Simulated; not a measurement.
BeNi:

```
CELL_PARAMETERS angstrom
2.58700 0.00000 0.00000
0.00000 2.58700 0.00000
0.00000 0.00000 2.58700
ATOMIC_POSITIONS crystal
Ni 0.50000 0.50000 0.50000
Be 0.00000 0.00000 0.00000
```

The cell comes from a database or a generator and needn't be the stable form of this composition.

* Program: an electronic-structure code
* Task: relaxation of cell and atoms
* Functional: BLYP
* Potentials or basis: all-electron LAPW, scalar-relativistic
* Basis error allowed: 0.001 eV/atom
* k mesh: 7 × 7 × 7
* Occupations: fermi-dirac, width 0.05 eV
* Spin: collinear spin, ferromagnetic start
* Starting moments: [1.0, 0.0] μB

At the start: volume 8.66 Å³/atom.

Problem. Where does the relaxation end?

Solution. Over 5 steps the energy falls by 16.7 meV/atom and the volume is 9.17 Å³/atom (+5.9 %); space group Pm-3m (No. 221, to 0.05 Å); moment 0.00 μB per cell.

The path:
```
step  energy change (eV)  largest force (eV/Å)  volume (Å³)
   1              0.0000                0.0000        17.31
   2             -0.0237                0.0000        17.77
   3             -0.0334                0.0000        18.29
   4             -0.0334                0.0000        18.34
   5             -0.0334                0.0000        18.34
```

Final structure:
```
Ni Be
1.0
     2.63710    0.00000    0.00000
     0.00000    2.63710    0.00000
     0.00000    0.00000    2.63710
Ni Be
1 1
Direct
  0.50000 0.50000 0.50000
  0.00000 0.00000 0.00000
```

Caveat: the k mesh is thin for a metal, which can move the energy by tens of meV per atom; the starting moments weren't kept.

Timing: the BLYP cell relaxation behind this (2 atoms in its input) took 15 s of wall time on 2 threads of Arm Neoverse V2, with a peak memory of 0.33 GiB. Command: `dft run input.yaml --threads 2 --pin off --max-ram 6144MiB --backend cpu --events-out ev --progress --plain --runs-dir out`. The host was shared with other jobs. The program was a development build.
